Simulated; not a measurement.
**AlCuSe$_{2}$: input and output**

input.yaml

```yaml
crystal:
  lattice:
    - [0.0, 5.592672, 0.0]
    - [5.592672, 0.0, 0.0]
    - [2.796336, 2.796336, -5.437347]
  atoms:
    - { symbol: Se, position: [0.375, 0.385, 0.75] }
    - { symbol: Se, position: [0.615, 0.125, 0.25] }
    - { symbol: Se, position: [0.875, 0.865, 0.75] }
    - { symbol: Se, position: [0.135, 0.625, 0.25] }
    - { symbol: Cu, position: [0.0, 0.0, 0.0] }
    - { symbol: Cu, position: [0.75, 0.25, 0.5] }
    - { symbol: Al, position: [0.5, 0.5, 0.0] }
    - { symbol: Al, position: [0.25, 0.75, 0.5] }
  symmetry: { tolerance: 0.0003 }
kpoints:
  mp_grid: { grid: [5, 5, 5], shift: [0, 0, 0] }
  band_path:
    path:
      - [0.0, 0.0, 0.0]
      - [0.5, 0.5, 0.5]
      - [0.5, 0.5, 0.25]
      - [0.0, 0.5, 0.0]
      - [0.0, 0.0, 0.0]
      - [0.0, 0.0, -0.5]
      - [0.0, 0.36775642, -0.31612179]
    npoints: 8
magnetization:
  spin_polarized: false
scf:
  occupations: { method: fermi_dirac }
  lower_state_search: "off"
  max_iter: 200
hamiltonian:
  pseudopotentials: { kind: paw }
  xc: r2scan
  hubbard: { projectors: atomic, sites: [{ species: Cu, l: d, u_eff: 6.83 }] }
basis:
  ecutwfc: 500
  fft_grid_basis: typed
output:
  forces: true
  stress: true
  eigenvalues: true
  bader: true
  populations: true
  elf: true
  write_potential: true
  volumetric_format: npy
  dos:
    e_range: [-12, 8]
    de: 0.05
    projected: { site_lists: { Al: [Al], Cu: [Cu], Se: [Se] } }
checkpoint:
  read: saved_state
```

The run starts from an earlier solution of this cell. 

Excerpt of what it printed:

```
SCF iter   1: F=-36261.2572 eV  Δρ=2.69e-3  dr2=1.47e-3  dr2_τ=1.12e-3
SCF iter   2: F=-36261.2580 eV  Δρ=1.41e-3  dr2=4.83e-4  dr2_τ=1.17e-4
SCF iter   3: F=-36261.2579 eV  Δρ=5.45e-4  dr2=3.01e-4  dr2_τ=4.55e-6
SCF iter   4: F=-36261.2582 eV  Δρ=9.53e-5  dr2=1.00e-5  dr2_τ=3.30e-7
SCF iter   5: F=-36261.2582 eV  Δρ=3.65e-5  dr2=2.05e-6  dr2_τ=7.56e-8
SCF iter   6: F=-36261.2582 eV  Δρ=1.08e-5  dr2=1.92e-7  dr2_τ=1.16e-8
SCF iter   7: F=-36261.2582 eV  Δρ=3.25e-6  dr2=1.36e-8  dr2_τ=5.56e-10
Free energy (F): -36261.2582 eV
Harris-Foulkes:  -36261.2582 eV  (|F-HF|=1.28e-8)
Internal energy: -36261.2582 eV  (E = F + TS)
E sigma→0 (E₀):  -36261.2582 eV
Entropy (-TS):    0.0000 eV (-0.000 meV/atom)
Fermi energy:    8.6883 eV
--- Per-component energies (eV) ---
  E_band       = -2669.4311
  E_kinetic    = 1130.5263
  E_local      = -22415.2967  (includes V_loc(G=0)·N_el)
  E_nonlocal   = -1539.4575
  E_hartree    = 10563.8738
  E_xc         = -633.8211
  E_vxc        = -732.8396  (∫ρ·V_xc dr)
  E_hubbard    = 0.4033  (on-site DFT+U / exact-exchange correction)
  E_vhub       = -67.0874  (the Hubbard potential's part of the band-sum identity)
  E_paw        = -12030.8209  (= ΣΔE_a)
  E_vpaw       = -213.4013  (= ΣTr[D̂ρ^β])
  E_aug_tail   = -0.0005  (compensation charges beyond the density's cutoff)
  E_vtau       = 40.3738  (kinetic-family band-sum trace: ∫τ·v_τ [+ j·A + Jᵃ·Aᵃ] dr)
  E_ewald      = -11328.8834
  E_core_change = -7.7815  (= ΣΔE_core)
  E_smearing   =  0.0000  (= −TS)
--- Forces (eV/Å), atoms counted from 1 ---
  atom   1  Se    -0.2829     0.0000     0.0000
  atom   2  Se     0.0000     0.2829     0.0000
  atom   3  Se     0.2829     0.0000     0.0000
  atom   4  Se     0.0000    -0.2829     0.0000
  atom   5  Cu     0.0000     0.0000     0.0000
  atom   6  Cu     0.0000     0.0000     0.0000
  atom   7  Al     0.0000     0.0000     0.0000
  atom   8  Al     0.0000     0.0000     0.0000
--- Stress (GPa, compression-positive) ---
        2.2870       0.0000       0.0000
        0.0000       2.2870       0.0000
        0.0000       0.0000       2.4751
  P = ⅓ Tr σ = 2.3497 GPa (23.497 kbar)
--- Löwdin populations: 8 sites ---
  site symbol       q [e]
     0     Se     16.4455
     1     Se     16.4455
     2     Se     16.4455
     3     Se     16.4455
     4     Cu     18.4646
     5     Cu     18.4646
     6     Al      2.4154
     7     Al      2.4154
  spilling = 0.0042 (of n_electrons = 108.0000)
--- Bader charges: 8 sites ---
  site symbol  charge [e]  shift [e]
     0     Se     -1.3123     0.0006
     1     Se     -1.3123     0.0006
     2     Se     -1.3123     0.0006
     3     Se     -1.3123     0.0006
     4     Cu      0.3792     0.0015
     5     Cu      0.3792     0.0015
     6     Al      2.2453     0.0003
     7     Al      2.2453     0.0003
```

Origin: a database entry at a rescaled volume. 

Run time: the run behind this (8 atoms in its input) took 4.1 min on one thread (processor not recorded). The program was a development build.
